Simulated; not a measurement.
Input, command and steps of a relaxation.

```yaml
crystal:
  lattice:
    - [3.2745490558, 0.0, 0.0]
    - [-1.6372745279, 2.8358426683, 0.0]
    - [0.0, 0.0, 14.271945679]
  atoms:
    - { symbol: Ti, position: [0.3333333333, 0.6666666667, 0.0784918784] }
    - { symbol: Ti, position: [0.3333333333, 0.6666666667, 0.4215081216] }
    - { symbol: Ti, position: [0.6666666667, 0.3333333333, 0.5784918784] }
    - { symbol: Ti, position: [0.6666666667, 0.3333333333, 0.9215081216] }
    - { symbol: Sn, position: [0.3333333333, 0.6666666667, 0.75] }
    - { symbol: Sn, position: [0.6666666667, 0.3333333333, 0.25] }
    - { symbol: C, position: [0.0, 0.0, 0.0] }
    - { symbol: C, position: [0.0, 0.0, 0.5] }
basis:
  ecutwfc: 420
kpoints:
  mp_grid: { grid: [12, 12, 4] }
hamiltonian:
  xc: pbe
scf:
  occupations: { method: gaussian, width: 0.1 }
output:
  forces: true
  stress: true
  eigenvalues: true
relax:
  adjacent_minimum: "off"
  f_tol: 0.01
  max_steps: 30
  cell: { stress_tol: 0.1, fix: [volume] }
```

```bash
dft run input.yaml --threads 2 --pin off --max-ram 5120MiB --backend cpu --events-out ev --progress --plain --runs-dir out
```

All numbers below come from an electronic-structure code, DFT PBE, scalar-relativistic, plane waves, PAW.

The volume is held at 1.1 times that of the relaxed cell.

Of 5 frames 4 are shown, positions in Å and forces in eV/Å; the SCF threshold varies from step to step. Steps run on the plane waves of an earlier cell, with a Pulay correction in the pressure. The basis is chosen afresh for the last frame, the zero of the energies, and at times for earlier ones too; energy and pressure step there, also at an unchanged geometry.

```xyz
8
Lattice="3.2745 0.0000 0.0000 -1.6373 2.8358 0.0000 0.0000 0.0000 14.2719" Properties=species:S:1:pos:R:3:forces:R:3 pbc="T T T" step=1 free_energy_over_end_meV_per_atom=1.72 pressure_GPa=-10.93
Ti    0.0000    1.8906    1.1202    0.0000    0.0000   -0.3112
Ti    0.0000    1.8906    6.0157    0.0000    0.0000    0.3112
Ti    1.6373    0.9453    8.2562    0.0000    0.0000   -0.3112
Ti    1.6373    0.9453   13.1517    0.0000    0.0000    0.3112
Sn    0.0000    1.8906   10.7040    0.0000    0.0000    0.0000
Sn    1.6373    0.9453    3.5680    0.0000    0.0000    0.0000
C     0.0000    0.0000    0.0000    0.0000    0.0000    0.0000
C     0.0000    0.0000    7.1360    0.0000    0.0000    0.0000
8
Lattice="3.2759 0.0000 0.0000 -1.6380 2.8370 0.0000 0.0000 0.0000 14.2602" Properties=species:S:1:pos:R:3:forces:R:3 pbc="T T T" step=2 free_energy_over_end_meV_per_atom=0.22 pressure_GPa=-9.91
Ti    0.0000    1.8913    1.0948    0.0000    0.0000    0.0607
Ti    0.0000    1.8913    6.0353    0.0000    0.0000   -0.0607
Ti    1.6380    0.9457    8.2249    0.0000    0.0000    0.0607
Ti    1.6380    0.9457   13.1653    0.0000    0.0000   -0.0607
Sn    0.0000    1.8913   10.6951    0.0000    0.0000    0.0000
Sn    1.6380    0.9457    3.5650    0.0000    0.0000    0.0000
C     0.0000    0.0000    0.0000    0.0000    0.0000    0.0000
C     0.0000    0.0000    7.1301    0.0000    0.0000    0.0000
8
Lattice="3.2670 0.0000 0.0000 -1.6335 2.8293 0.0000 0.0000 0.0000 14.3380" Properties=species:S:1:pos:R:3:forces:R:3 pbc="T T T" step=3 free_energy_over_end_meV_per_atom=0.05 pressure_GPa=-9.97
Ti    0.0000    1.8862    1.1024    0.0000    0.0000    0.0022
Ti    0.0000    1.8862    6.0666    0.0000    0.0000   -0.0022
Ti    1.6335    0.9431    8.2714    0.0000    0.0000    0.0022
Ti    1.6335    0.9431   13.2356    0.0000    0.0000   -0.0022
Sn    0.0000    1.8862   10.7535    0.0000    0.0000    0.0000
Sn    1.6335    0.9431    3.5845    0.0000    0.0000    0.0000
C     0.0000    0.0000    0.0000    0.0000    0.0000    0.0000
C     0.0000    0.0000    7.1690    0.0000    0.0000    0.0000
8
Lattice="3.2701 0.0000 0.0000 -1.6351 2.8320 0.0000 0.0000 0.0000 14.3107" Properties=species:S:1:pos:R:3:forces:R:3 pbc="T T T" step=5 free_energy_over_end_meV_per_atom=0.00 pressure_GPa=-10.01
Ti    0.0000    1.8880    1.1013    0.0000    0.0000   -0.0008
Ti    0.0000    1.8880    6.0541    0.0000    0.0000    0.0008
Ti    1.6351    0.9440    8.2566    0.0000    0.0000   -0.0008
Ti    1.6351    0.9440   13.2094    0.0000    0.0000    0.0008
Sn    0.0000    1.8880   10.7330    0.0000    0.0000    0.0000
Sn    1.6351    0.9440    3.5777    0.0000    0.0000    0.0000
C     0.0000    0.0000    0.0000    0.0000    0.0000    0.0000
C     0.0000    0.0000    7.1554    0.0000    0.0000    0.0000
```

It took 57 s on 2 threads of Arm Neoverse V1 (shared host), peak memory 0.62 GiB.